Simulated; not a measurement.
**NaTiS2 under compression and expansion**

```
CELL_PARAMETERS angstrom
1.73450 1.00141 6.86000
-1.73450 1.00141 6.86000
0.00000 -2.00283 6.86000
ATOMIC_POSITIONS crystal
Na 0.50000 0.50000 0.50000
Ti 0.00000 0.00000 0.00000
S 0.27400 0.27400 0.27400
S 0.72600 0.72600 0.72600
```

The cell comes from COD entry 1538532, which wasn't checked; take it as a given geometry.

Spin polarisation is left out, and whether a magnetic state lies lower isn't shown here.

Methods: DFT, LDA, all-electron LAPW, scalar-relativistic; DFT, LDA, PAW with the program's default frozen-core files, scalar-relativistic.

For LAPW: a Γ-centred 11×11×11 k mesh, Fermi–Dirac smearing of 0.08 eV, basis error target 1 meV/atom, no spin polarisation. PAW takes a cutoff of 420 eV at this cell (files made with PBE, cores remade for this functional). The runs share mesh, smearing and spin set-up. Plane-wave (PAW) pressures include the program's estimate of the Pulay term.

The cell above is scaled evenly, with fractional coordinates and shape held.

```json
{"V/V(cell)": "0.9400", "V (Å³/atom)": "16.801", "P, LAPW (GPa)": "13.01", "P, PAW (GPa)": "12.97", "free energy over the lowest listed, PAW (meV/atom)": "81.4"}
{"V/V(cell)": "0.9600", "V (Å³/atom)": "17.158", "P, LAPW (GPa)": "10.37", "P, PAW (GPa)": "10.33", "free energy over the lowest listed, PAW (meV/atom)": "55.5"}
{"V/V(cell)": "0.9800", "V (Å³/atom)": "17.516", "P, LAPW (GPa)": "7.98", "P, PAW (GPa)": "7.95", "free energy over the lowest listed, PAW (meV/atom)": "35.1"}
{"V/V(cell)": "0.9900", "V (Å³/atom)": "17.695", "P, LAPW (GPa)": "6.87", "P, PAW (GPa)": "6.84", "free energy over the lowest listed, PAW (meV/atom)": "26.9"}
{"V/V(cell)": "1.0000", "V (Å³/atom)": "17.873", "P, LAPW (GPa)": "5.81", "P, PAW (GPa)": "5.78", "free energy over the lowest listed, PAW (meV/atom)": "19.8"}
{"V/V(cell)": "1.0100", "V (Å³/atom)": "18.052", "P, LAPW (GPa)": "4.80", "P, PAW (GPa)": "4.77", "free energy over the lowest listed, PAW (meV/atom)": "14.0"}
{"V/V(cell)": "1.0200", "V (Å³/atom)": "18.231", "P, LAPW (GPa)": "3.84", "P, PAW (GPa)": "3.81", "free energy over the lowest listed, PAW (meV/atom)": "9.2"}
{"V/V(cell)": "1.0400", "V (Å³/atom)": "18.588", "P, LAPW (GPa)": "2.05", "P, PAW (GPa)": "2.03", "free energy over the lowest listed, PAW (meV/atom)": "2.7"}
{"V/V(cell)": "1.0600", "V (Å³/atom)": "18.946", "P, LAPW (GPa)": "0.43", "P, PAW (GPa)": "0.41", "free energy over the lowest listed, PAW (meV/atom)": "0.0"}
```

Cost: 18 timed runs behind this (inputs of 4 atoms) took 12 s to 2.1 min of wall time each (median 76 s), on one thread of Arm Neoverse V1. Launch command: `dft run input.yaml --threads 1 --pin off --max-ram 4096MiB --backend cpu --events-out ev --progress --plain --runs-dir out`. The hosts were shared, so the times are rough. The program was a development build.
